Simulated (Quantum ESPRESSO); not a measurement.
Write the native input for Quantum ESPRESSO 7.5 that does the following.

| Quantity | Value |
| --- | --- |
| Task | single point |
| Functional | PBEsol |
| Potentials or basis | GBRV 1.5 PBEsol |
| Cutoff | 762 eV |
| Density cutoff | 6095 eV |
| k mesh | 9 × 9 × 4 |
| Occupations | fermi-dirac, width 0.05 eV |
| Spin | no spin polarisation |
| Mixing beta | 0.5 |
| Most SCF iterations | 120 |
| SCF threshold | 8e-10 Ry |

Crystal: TiAg.

```
CELL_PARAMETERS angstrom
2.90381 0.00000 0.00000
0.00000 2.90381 0.00000
0.00000 0.00000 8.13270
ATOMIC_POSITIONS crystal
Ag 0.50000 0.00000 0.62675
Ag 0.00000 0.50000 0.37325
Ti 0.50000 0.00000 0.11651
Ti 0.00000 0.50000 0.88349
```

The cell comes from a database or a generator and needn't be the stable form of this composition.

These files were run (other wordings do the same):

pw.in

```
&CONTROL
  calculation = 'scf'
  prefix = 'pwscf'
  outdir = './tmp'
  pseudo_dir = './pseudo'
  tprnfor = .true.
  tstress = .true.
  disk_io = 'low'
/
&SYSTEM
  ibrav = 0
  celldm(1) = 8
  nat = 4
  ntyp = 2
  ecutwfc = 56
  ecutrho = 448
  nbnd = 42
  occupations = 'smearing'
  smearing = 'fd'
  degauss = 0.00367493
/
&ELECTRONS
  conv_thr = 8d-10
  electron_maxstep = 120
  mixing_beta = 0.5
/
ATOMIC_SPECIES
Ag   107.8682 ag_pbesol_v1.4.uspp.F.UPF
Ti    47.8670 ti_pbesol_v1.4.uspp.F.UPF
CELL_PARAMETERS alat
  0.6859262195562   0.0000000000000   0.0000000000000
  0.0000000000000   0.6859262195562   0.0000000000000
  0.0000000000000   0.0000000000000   1.9210726488302
ATOMIC_POSITIONS crystal
Ag     0.5000000000    0.0000000000    0.6267486000
Ag     0.0000000000    0.5000000000    0.3732514000
Ti     0.5000000000    0.0000000000    0.1165120000
Ti     0.0000000000    0.5000000000    0.8834880000
K_POINTS automatic
9 9 4 0 0 0
```

pp_density.in

```
&INPUTPP
  prefix = 'pwscf'
  outdir = './tmp'
  filplot = 'density.dat'
  plot_num = 0
/
&PLOT
  nfile = 1
  filepp(1) = 'density.dat'
  iflag = 3
  output_format = 6
  fileout = 'density.cube'
/
```

pp_potential.in

```
&INPUTPP
  prefix = 'pwscf'
  outdir = './tmp'
  filplot = 'potential.dat'
  plot_num = 11
/
&PLOT
  nfile = 1
  filepp(1) = 'potential.dat'
  iflag = 3
  output_format = 6
  fileout = 'potential.cube'
/
```

Potentials or basis: GBRV 1.5 PBEsol.

Command:

```sh
$ OMP_NUM_THREADS=1 mpirun -n 2 pw.x -nk 2 -in pw.in > pw.out
$ OMP_NUM_THREADS=1 mpirun -n 1 pp.x -in pp_density.in > pp_density.out
$ OMP_NUM_THREADS=1 mpirun -n 1 pp.x -in pp_potential.in > pp_potential.out
```

It gave:

```
Pressure               : -3.9 GPa
Largest force          : 0.131 eV/Å
Band gap on the k mesh : none (metal or under the smearing width)
```

Wall time 80 s on 2 MPI ranks on Intel(R) Xeon(R) 6975P-C (Granite Rapids), with other jobs on the host, peak memory 0.48 GiB a rank.
